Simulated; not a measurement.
## TiSi2 (Immm), axial (c/a) deformation path

Method: DFT PBE, scalar-relativistic, plane waves, PAW. Settings: plane waves to 420 eV, k-mesh 24×24×24 (Γ-centred), Gaussian smearing 0.15 eV. No spin polarisation. Energies are free energies at this smearing, counted from the undisturbed cell; pressure is positive in compression.

The starting cell (relaxed at this level; this form isn't the usual structure):

```
CELL_PARAMETERS angstrom
-1.48569 1.70491 4.20475
1.48569 -1.70491 4.20475
1.48569 1.70491 -4.20475
ATOMIC_POSITIONS crystal
Ti 0.00000 0.00000 0.00000
Si 0.32964 0.32964 0.00000
Si 0.67036 0.67036 0.00000
```

At fixed volume and fractional coordinates, lengths along (0.000, 0.000, 1.000) are scaled against those across it; ρ is that ratio over its starting value. The cell is metallic on the mesh throughout.

Over the sampled range (0.800 to 1.300), is the undisturbed cell the lowest point?

Yes, every other sampled point lies higher.

The scan:

```csv
ρ,ΔE (meV/atom)
0.800,279.0
0.850,158.6
0.920,41.1
0.960,9.7
1.000,0.0
1.050,12.0
1.100,44.2
1.200,144.3
1.300,258.1
```

Cost: 9 runs of about 2.9 core-minutes in all, on AMD EPYC 9R45 (Zen 5) (shared hosts).